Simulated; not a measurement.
A first try at an equation of state with a fit of SnS, space group F-43m, using the Python package of the program (0.2.0).

Script `sns_eos.py`:
```python
"""Energy against volume for SnS, with a fit."""

import dft as az
import numpy as np
from scipy.optimize import curve_fit

vectors0 = np.array([
    [0.0, 3.265142, 3.265142],
    [3.265142, 0.0, 3.265142],
    [3.265142, 3.265142, 0.0],
])
sites = [
    ("Sn", [0.0, 0.0, 0.0]),
    ("S", [0.75, 0.75, 0.75]),
]


def build(cell):
    crystal = az.Crystal(lattice=az.Lattice.of(cell))
    for symbol, position in sites:
        crystal = crystal.atom(symbol, position)
    return crystal

def vinet(v, e0, v0, b0, b1):
    eta = (v / v0) ** (1 / 3)
    return e0 + 2 * b0 * v0 / (b1 - 1) ** 2 * (2 - (5 + 3 * b1 * (eta - 1) - 3 * eta) * np.exp(-1.5 * (b1 - 1) * (eta - 1)))

# scale the volume, keep shape and fractions
volumes, energies, pressures = [], [], []
for scale in np.linspace(0.88, 1.12, 7):
    cell = vectors0 * scale ** (1 / 3)
    model = (
        build(cell).calculation()
        .scf(tolerance=1e-09)
        .occupations(az.OccupationsMethod.FIXED)
        .functional("lda")
        .basis(500)
        .kpoints(6, 6, 6)
        .stress()
    )
    rep = model.run(threads=1).report
    volumes.append(abs(np.linalg.det(cell)) / len(sites))
    energies.append(rep["free_energy_ev"] / len(sites))
    pressures.append(np.trace(rep["stress_gpa"]) / 3)
    print(f"V = {volumes[-1]:8.4f} A^3/atom  F = {energies[-1]:.5f} eV/atom  P = {pressures[-1]:8.3f} GPa")

guess = (min(energies), volumes[int(np.argmin(energies))], 0.5, 4.5)
(e0, v0, b0, b1), _ = curve_fit(vinet, np.array(volumes), np.array(energies), p0=guess, maxfev=20000)
print(f"Vinet fit: V0 = {v0:.4f} A^3/atom, B0 = {160.21766 * b0:.1f} GPa, B1 = {b1:.2f}")
print("largest residual", round(1000 * float(np.abs(vinet(np.array(volumes), e0, v0, b0, b1) - energies).max()), 3), "meV/atom")
```

```console
$ python sns_eos.py
DeckWarning: output.stress: scf.convergence.dr2_threshold = 1e-9 eV is looser than the 2e-10 eV advised for a printed stress (1e-10 eV for each atom of the cell: 2). What an SCF threshold leaves in a stress goes as its square root, and in the free energy as the threshold itself, and one threshold admits the most on a [...]
RunWarning: iter 1: σ=0 fill of 10 bands saw a band overlap (occupied 5.9366 eV > unoccupied 5.6664 eV) — on an unconverged iterate often a transient of an unconverged empty band; one that stands at the close is told there (band_overlap_at_count); if the run fails to converge, the spectrum is likely genuinely metallic [...]
RunWarning: the bands overlap at the fill by count (10 filled at each k-point of a channel): the highest filled level, 5.917386 eV at k-index 15, stands 0.2253 eV over the lowest empty one, 5.692115 eV at k-index 12, so that a fill of the lowest levels lies lower and no gap is reported. A metal, or a carrier in a [...]
V =  30.6330 A^3/atom  F = -3374.59586 eV/atom  P =    2.117 GPa
V =  32.0254 A^3/atom  F = -3374.60522 eV/atom  P =    0.105 GPa
V =  33.4178 A^3/atom  F = -3374.59877 eV/atom  P =   -1.533 GPa
V =  34.8102 A^3/atom  F = -3374.57947 eV/atom  P =   -2.863 GPa
V =  36.2026 A^3/atom  F = -3374.54974 eV/atom  P =   -3.939 GPa
V =  37.5950 A^3/atom  F = -3374.51161 eV/atom  P =   -4.805 GPa
V =  38.9874 A^3/atom  F = -3374.46672 eV/atom  P =   -5.497 GPa
Vinet fit: V0 = 32.1058 A^3/atom, B0 = 41.3 GPa, B1 = 3.81
largest residual 0.008 meV/atom
```
(Warnings from the package without file and line, shortened, repeats left out.)

No error stopped it. What is wrong with the input all the same?

The fault: fixed occupations, though the bands overlap at this level of theory. Mended:

```diff
--- before
+++ after
@@ -34,3 +34,3 @@
         .scf(tolerance=1e-09)
-        .occupations(az.OccupationsMethod.FIXED)
+        .occupations("fermi_dirac", width=0.1)
         .functional("lda")
```

The mended script runs so:

```console
$ python sns_eos.py
DeckWarning: output.stress: scf.convergence.dr2_threshold = 1e-9 eV is looser than the 2e-10 eV advised for a printed stress (1e-10 eV for each atom of the cell: 2). What an SCF threshold leaves in a [...]
V =  30.6330 A^3/atom  F = -3374.60475 eV/atom  P =    1.649 GPa
V =  32.0254 A^3/atom  F = -3374.61079 eV/atom  P =   -0.200 GPa
V =  33.4178 A^3/atom  F = -3374.60221 eV/atom  P =   -1.724 GPa
V =  34.8102 A^3/atom  F = -3374.58161 eV/atom  P =   -2.978 GPa
V =  36.2026 A^3/atom  F = -3374.55110 eV/atom  P =   -4.007 GPa
V =  37.5950 A^3/atom  F = -3374.51251 eV/atom  P =   -4.845 GPa
V =  38.9874 A^3/atom  F = -3374.46735 eV/atom  P =   -5.522 GPa
Vinet fit: V0 = 31.8608 A^3/atom, B0 = 39.3 GPa, B1 = 3.50
largest residual 0.017 meV/atom
```
(Warnings from the package without file and line, shortened.)

Reading the output:
- Absolute energies stand on the zero of these potentials, so only differences at equal settings mean something.
- Pressure is positive in compression.
- This cell is a computed structure, which may not be the phase found in nature.
- The whole script took 16 s on 1 thread of Arm Neoverse V2, with other jobs on the host, peak memory 0.44 GiB.
